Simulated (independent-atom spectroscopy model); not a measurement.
Line intensities are computed for a thin foil, without absorption or detector efficiency. Only a fixed set of main lines is modelled (Kα, Kβ; from Sc Lℓ, Lη, Lα, Lβ1-4,6,15, Lγ1-3; from Gd Mα and Mβ, which are rough), and Siegbahn partners within 80 eV are merged at their weighted mean. Lines under 0.5 % are left out. Conditions: 60 keV beam, spectrum up to 10 keV.

Problem. Every element of the compound shows at least one peak. Which elements are present, and in what ratio?

```
energy (keV)  relative intensity
       0.525               100.0
       1.902                 1.8
       1.996                0.53
       2.166                47.7
       2.257                17.1
       2.329                 3.8
       2.367                 1.2
       2.664                0.58
       4.121                 1.4
       4.649                36.1
       5.042                15.8
       5.062                 2.4
       5.143                 3.7
       5.384                 5.9
       5.792                 2.6
       6.069                 1.4
```

In this model the signal per atom, relative to the largest, is 0.524 for the peak at 0.525, 1.00 for the peak at 2.166, 0.758 for the peak at 4.649.

Solution. LaNbO₄. Assignments: 0.525 O Kα1,2, 1.902 Nb Lℓ, 1.996 Nb Lη, 2.166 Nb Lα1,2, 2.257 Nb Lβ1, 2.329 Nb Lβ3,4, 2.367 Nb Lβ2,15, 2.664 Nb Lγ2,3, 4.121 La Lℓ, 4.649 La Lα1,2, 5.042 La Lβ1, 5.062 La Lβ4, 5.143 La Lβ3, 5.384 La Lβ2,15, 5.792 La Lγ1, 6.069 La Lγ2,3. Intensity over signal per atom gives O 100.0/0.524 ≈ 190, Nb 47.7/1.00 ≈ 48, La 36.1/0.758 ≈ 48, in the ratio 4 : 1 : 1.
